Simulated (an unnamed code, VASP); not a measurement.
# One calculation of Al2O3, two programs

```
CELL_PARAMETERS angstrom
2.39880 1.38495 4.46271
-2.39880 1.38495 4.46271
0.00000 -2.76990 4.46271
ATOMIC_POSITIONS crystal
Al 0.69320 0.69320 0.69320
Al 0.30680 0.30680 0.30680
Al 0.50000 0.50000 0.50000
Al 0.00000 0.00000 0.00000
O 0.10797 0.39604 0.72036
O 0.27964 0.89203 0.60396
O 0.60396 0.27964 0.89203
O 0.39604 0.72036 0.10797
O 0.72036 0.10797 0.39604
O 0.89203 0.60396 0.27964
```

Measurements of this composition are mostly on another form, of space group No. 167.

Alike in both runs: task relaxation of cell and atoms; functional RPBE; dispersion D3(BJ); k mesh 7 × 7 × 7; occupations fermi-dirac, width 0.05 eV; no spin polarisation.

|  | VASP | unnamed code |
| --- | --- | --- |
| version | VASP 6.6.1 | unnamed code |
| potentials or method | VASP PAW PBE potentials, release 64 (Al, O) | unnamed-code PAW |
| plane-wave cutoff (eV) | 600 | 420 |
| valence electrons in the cell | 48 | 48 |

VASP gave:

* gap on the k mesh at the Fermi level, each at its own relaxed structure (eV): 6.54
* relaxed volume (Å³/atom): 8.57
* relaxed cell length with the largest relative difference (Å): 5.180
* energy change over the relaxation (meV/atom): -9

Question: Estimate the unnamed code's values.

Answer: gap on the k mesh at the Fermi level, each at its own relaxed structure (eV): 6.50; relaxed volume (Å³/atom): 8.61; relaxed cell length with the largest relative difference (Å): 5.190; energy change over the relaxation (meV/atom): -7.

Caveats: the PAW data sets were made with another functional, which shifts forces and pressure a little (VASP); an odd mesh through Γ misses points on the zone boundary, where band edges often lie (VASP); odd divisions of the mesh miss points on the zone boundary, where band edges often lie, so the gap on the mesh can be too wide (unnamed code); the plane-wave basis is chosen anew once the cell has moved, so the energies of steps on either side of that aren't comparable (unnamed code); the pressure holds a Pulay correction of +0.8 GPa for the finite cutoff (unnamed code); the PAW data sets come from PBE, with cores solved anew for the run's functional, which leaves a small shift of forces and pressure (unnamed code). A hybrid or GW would open this gap; RPBE tends to underestimate it.

Time and hardware:

- unnamed code: 24 s of wall time on 4 threads of an Arm Neoverse V1, started by `dft run input.yaml --threads 4 --pin off --max-ram 11264MiB --backend cpu --events-out ev --progress --plain --runs-dir out`.

Each run was timed once on a host shared with other jobs, which can slow it. The unnamed code's time covers its whole relaxation, of 8 steps. The unnamed code was a development build. These times show the scale of the cost.
